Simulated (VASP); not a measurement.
**YTlS2: equation of state with PBE**

YTlS2:

```
Tl Y S
1.0
     2.00991    1.16042    7.48822
    -2.00991    1.16042    7.48822
     0.00000   -2.32085    7.48822
Tl Y S
1 1 2
Direct
  0.50000 0.50000 0.50000
  0.00000 0.00000 0.00000
  0.26713 0.26713 0.26713
  0.73287 0.73287 0.73287
```

The cell comes from a database or a generator and needn't be the stable form of this composition.

```json
{"Program": "VASP 6.6.1", "Task": "equation of state", "Functional": "PBE", "Potentials or basis": "VASP PAW PBE potentials, release 64 (Tl_d, Y_sv, S)", "Cutoff": "520 eV", "k mesh": "8 × 8 × 8", "Occupations": "fermi-dirac, width 0.05 eV", "Spin": "no spin polarisation", "Further INCAR settings": "ALGO = Normal; EDIFF = 1e-07; NBANDS = 26"}
```

| Item | Value |
| --- | --- |
| Equilibrium volume | 26.45 Å³/atom |
| Bulk modulus at fixed shape and positions | 55 GPa |
| Pressure derivative of the bulk modulus | 4.1 |

Energy against volume, from the lowest point:
| volume (Å³/atom) | energy (meV/atom) |
| --- | --- |
| 24.626 | 24.03 |
| 25.150 | 11.57 |
| 25.674 | 3.71 |
| 26.198 | 0.00 |
| 26.722 | 0.05 |
| 27.246 | 3.48 |

All runs of the series together: 46 min on 1 thread of Intel(R) Xeon(R) Platinum 8559C (Emerald Rapids), on a shared host.

Caveat: the cell was scaled at fixed shape and fractional positions, which overstates the stiffness of a crystal with free parameters, most of all of layers and chains. The run has no spin-orbit coupling, so splittings on Tl are missing.
